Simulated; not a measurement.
ZnS: Mn on a Zn site

Computed with an electronic-structure code, DFT PBE, scalar-relativistic, plane waves, PAW. Settings: 420 eV cutoff, 2×2×2 k-mesh, shifted by half a step, Gaussian smearing of 0.01 eV, collinear spin.

Host crystal, relaxed:

```
CELL_PARAMETERS angstrom
0.00000 2.72115 2.72115
2.72115 0.00000 2.72115
2.72115 2.72115 0.00000
ATOMIC_POSITIONS crystal
Zn 0.00000 0.00000 0.00000
S 0.25000 0.25000 0.25000
```

Supercell of 32 atoms, rows in host cell vectors: 1 1 -3; 1 1 1; 1 -3 1. Atoms relax at the host's cell, keeping the symmetry that the supercell leaves at the site. The cell is small, so energies carry finite-size errors of tenths of an eV. The host's Kohn–Sham gap is 2.02 eV. Atoms are taken from and returned to the elements' standard states. Charged cells are corrected for image charges with the computed static dielectric tensor (mean 9.4) and aligned with the host's potential at far atoms (alignment terms reach 0.09 eV; the program doubts the alignment in some charges, where it is up to 0.09 eV). No band-filling term is added, and the Fermi level counts from the host's valence band top.

Defect: Mn on a Zn site set at (0.000, 0.000, 0.000) of the host cell. Before relaxation its nearest neighbours are 4 S at 2.36 Å.

| charge | E_f at the valence band top (eV) | over the neutral state (eV) | moment (μB) | largest move (Å) | atoms near the site |
| --- | --- | --- | --- | --- | --- |
| +1 | 0.69 | 0.11 | 4.00 | 0.03 | 4 S at 2.33 Å |
| 0 | 0.58 | 0.00 | 5.00 | 0.03 | 4 S at 2.39 Å |
| -1 | 3.60 | 3.02 | 4.00 | 0.03 | 4 S at 2.36 Å |

Among the charges computed the stable one is 0 at the valence band top and stays so across the gap. In charge +1, -1 the extra carrier would gain by moving to a band edge of the host, so it isn't bound in the gap. In charge +1, -1 the cell has partly filled bands: a level of the defect may be part filled, the carrier may sit in the host's bands, or levels may cross between the k points, so transitions that involve it are doubtful.

Run times: 7 of the runs behind this (inputs of 2 to 32 atoms) took 10 s to 2.9 min of wall time each (median 96 s), on 1 to 10 threads of Arm Neoverse V1 or Intel Xeon Platinum 8259CL (Skylake/Cascade Lake), where recorded. Among them: PBE single point, 16 s on 4 threads; PBE relaxation (3 runs), 98 s to 2.9 min each on 4 threads. Launch command of the longest: `dft run input.yaml --threads 4 --pin off --max-ram 6144MiB --backend cpu --events-out ev --progress --plain --runs-dir out`. Each time covers all that its run computed. Some machines were shared, and the program was a development build.
